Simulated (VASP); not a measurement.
# Cu3Pt (Pm-3m) in VASP: further runs, part 2 of 2

VASP 6.6.1.

## (4) Single point, PBE (the database's cell and atoms)

INCAR

```
PREC = Accurate
ENCUT = 520
EDIFF = 1E-6
ISMEAR = 0
SIGMA = 0.1
LREAL = F
LASPH = T
NELM = 100
ALGO = Fast
ISIF = 2
LWAVE = F
LCHARG = F
GGA = PE
NBANDS = 30
```

KPOINTS

```
regular mesh
0
Gamma
  12 12 12
```

POSCAR

```
Cu3Pt
1.0
    3.7100000000      0.0000000000      0.0000000000
    0.0000000000      3.7100000000      0.0000000000
    0.0000000000      0.0000000000      3.7100000000
Cu Pt
3 1
Direct
    0.0000000000      0.5000000000      0.5000000000
    0.5000000000      0.0000000000      0.5000000000
    0.5000000000      0.5000000000      0.0000000000
    0.0000000000      0.0000000000      0.0000000000
```

Potentials or basis: VASP PAW PBE potentials, release 64 (Cu, Pt).

The run is started by

```console
$ cat potpaw_PBE.64/Cu/POTCAR potpaw_PBE.64/Pt/POTCAR > POTCAR
$ mpirun -np 1 vasp_std > vasp.out
```

OUTCAR:

```text
PREC = Accurate
   ENCUT = 520
   EDIFF = 1E-6
   ISMEAR = 0
   LREAL = F
   LASPH = T
   NELM = 100
   ISIF = 2
   GGA = PE

 ion  position               nearest neighbor table
   1  0.000  0.500  0.500-   2 2.62   3 2.62   4 2.62   3 2.62   4 2.62   2 2.62   4 2.62   4 2.62
                             2 2.62   3 2.62   3 2.62   2 2.62
   2  0.500  0.000  0.500-   1 2.62   3 2.62   4 2.62   3 2.62   4 2.62   1 2.62   3 2.62   3 2.62
                             1 2.62   4 2.62   4 2.62   1 2.62
   3  0.500  0.500  0.000-   1 2.62   2 2.62   4 2.62   1 2.62   2 2.62   2 2.62   4 2.62   2 2.62
[... 999 lines left out ...]
  --------------------------------------------------------------------------------------
  -------------------------------------------------------------------------------------
  Total        0.8914212      0.8914212      0.8914212      0.0000000      0.0000000      0.0000000
  in kB       27.9686696     27.9686696     27.9686696      0.0000000      0.0000000      0.0000000
  external PRESSURE =      27.9686696 kB  Pullay stress =       0.0000000 kB

 VOLUME and BASIS-vectors are now :
 -----------------------------------------------------------------------------
  energy-cutoff  :      520.00
  volume of cell :       51.06
      direct lattice vectors                 reciprocal lattice vectors
     3.710000000  0.000000000  0.000000000     0.269541779  0.000000000  0.000000000
     0.000000000  3.710000000  0.000000000     0.000000000  0.269541779  0.000000000
     0.000000000  0.000000000  3.710000000     0.000000000  0.000000000  0.269541779

 POSITION                                       TOTAL-FORCE (eV/Angst)
 -----------------------------------------------------------------------------------
      0.00000      1.85500      1.85500         0.000000      0.000000      0.000000
      1.85500      0.00000      1.85500         0.000000      0.000000      0.000000
      1.85500      1.85500      0.00000         0.000000      0.000000      0.000000
      0.00000      0.00000      0.00000         0.000000      0.000000      0.000000
 -----------------------------------------------------------------------------------
    total drift:                                0.000000      0.000000      0.000000

  FREE ENERGIE OF THE ION-ELECTRON SYSTEM (eV)
  ---------------------------------------------------
  free  energy   TOTEN  =       -17.8368187835 eV

  energy  without entropy=      -17.8294988508  energy(sigma->0) =      -17.83315882
```

OSZICAR:

```text
N       E                     dE             d eps       ncg     rms          rms(c)
DAV:   1     0.344233293466E+03    0.34423E+03   -0.19221E+04  5400   0.229E+03
DAV:   2     0.125239184292E+02   -0.33171E+03   -0.31318E+03  5088   0.399E+02
DAV:   3    -0.200307535998E+02   -0.32555E+02   -0.30744E+02  5634   0.156E+02
DAV:   4    -0.209175288969E+02   -0.88678E+00   -0.88406E+00  6706   0.319E+01
DAV:   5    -0.209348642297E+02   -0.17335E-01   -0.17333E-01  7640   0.327E+00    0.178E+01
RMM:   6    -0.208553912243E+02    0.79473E-01   -0.29183E+01  5592   0.761E+01    0.125E+01
RMM:   7    -0.178970198806E+02    0.29584E+01   -0.75672E+00  5472   0.394E+01    0.338E+00
RMM:   8    -0.178537305329E+02    0.43289E-01   -0.31493E-01  5731   0.479E+00    0.151E+00
RMM:   9    -0.178380697189E+02    0.15661E-01   -0.32511E-02  6025   0.216E+00    0.547E-01
RMM:  10    -0.178367493082E+02    0.13204E-02   -0.16363E-02  6110   0.113E+00    0.222E-01
RMM:  11    -0.178369013765E+02   -0.15207E-03   -0.50082E-03  6627   0.672E-01    0.114E-01
RMM:  12    -0.178368888186E+02    0.12558E-04   -0.10428E-03  6208   0.307E-01    0.873E-02
RMM:  13    -0.178368139451E+02    0.74874E-04   -0.96034E-04  5760   0.426E-01    0.472E-02
RMM:  14    -0.178368167804E+02   -0.28353E-05   -0.24635E-04  6906   0.134E-01    0.123E-02
RMM:  15    -0.178368199247E+02   -0.31443E-05   -0.37717E-05  6494   0.400E-02    0.135E-02
RMM:  16    -0.178368183368E+02    0.15878E-05   -0.51236E-06  4933   0.263E-02    0.694E-03
RMM:  17    -0.178368187835E+02   -0.44664E-06   -0.36864E-06  3987   0.160E-02
   1 F= -.17836819E+02 E0= -.17833159E+02  d E =-.731993E-02
```

stdout:

```text
POSCAR found type information on POSCAR CuPt
 POSCAR found :  2 types and       4 ions
 scaLAPACK will be used
 LDA part: xc-table for (Slater+PW92), standard interpolation
 POSCAR, INCAR and KPOINTS ok, starting setup
 FFT: planning ... GRIDC
 FFT: planning ... GRID_SOFT
 FFT: planning ... GRID
 WAVECAR not read
 entering main loop
```

Run time: 2 min. Hardware: 1 thread of Intel Xeon Platinum 8488C (Sapphire Rapids), shared host; peak memory 0.24 GiB.

Results:

```
Free energy            : -17.8368 eV
Pressure               : 2.8 GPa
Band gap on the k mesh : none (metal or under the smearing width)
```

## (5) The runs side by side

```tsv
cell	gap on the mesh (eV)	pressure (GPa)
Pm-3m, 12.94 Å³/atom	none	-0.1
Pm-3m, 12.17 Å³/atom	none	12.4
the database's cell and atoms	none	2.8
```

Alike in all rows: task single point; level PBE; potentials or basis VASP PAW PBE potentials, release 64 (Cu, Pt); no spin polarisation; k mesh 12 × 12 × 12; cutoff (eV) 520; smearing gaussian 0.1 eV.

Absolute energies hang on the potentials; compare differences alone.
